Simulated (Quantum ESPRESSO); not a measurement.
SmO:

```
Sm O
1.0
     0.00000    2.51600    2.51600
     2.51600    0.00000    2.51600
     2.51600    2.51600    0.00000
Sm O
1 1
Direct
  0.00000 0.00000 0.00000
  0.50000 0.50000 0.50000
```

- Program: Quantum ESPRESSO 7.5
- Task: single point
- Functional: PBE
- Potentials or basis: SSSP 1.3 efficiency PBE
- Cutoff: 748 eV
- Density cutoff: 5987 eV
- k mesh: 9 × 9 × 9
- Occupations: fermi-dirac, width 0.05 eV
- Spin: collinear spin, ferromagnetic start
- Starting moments: [5.0, 0.0] μB

On this cell: pressure 0.1 GPa; largest force zero by symmetry; net moment 5.84 μB per cell; site moments Sm +5.44; O -0.08 μB; band gap on the k mesh none (metal or under the smearing width).

The same run follows on a disturbed copy (atoms moved at random, drawn with an rms of 0.05 Å):

```
Sm O
1.0
     0.00000    2.51600    2.51600
     2.51600    0.00000    2.51600
     2.51600    2.51600    0.00000
Sm O
1 1
Direct
  0.99041 0.00263 0.01415
  0.51157 0.48681 0.48958
```

**Question.** What changes?

**Answer.** The energy (extrapolated to zero smearing) moves by +11.0 meV/atom; pressure 0.7 GPa; largest force 0.422 eV/Å; net moment 5.86 μB per cell; site moments Sm +5.40; O -0.09 μB; band gap on the k mesh none (metal or under the smearing width).

Forces in eV/Å, atoms in the order of the input:
```
Sm  -0.417 -0.034  0.054
O    0.417  0.034 -0.054
```

Stress tensor (GPa, compression positive):
```
1.47 0.00 0.01
0.00 0.35 0.00
0.01 0.00 0.36
```

Caveats: the magnetic or orbital state may not be the lowest; spin-orbit coupling is left out, which moves the levels of the heavy elements; without U or exact exchange the f levels are misplaced, which can close gaps and shift moments and volumes.

Of two timed runs behind this (PBE single point; inputs of 2 atoms), the shorter needed 2.2 min of wall time and the longer 15 min, on one thread of Arm Neoverse V1. Launch command of the longer: `OMP_NUM_THREADS=1 pw.x -in pw.in > pw.out`. The hosts were shared with other jobs, which can slow a run.
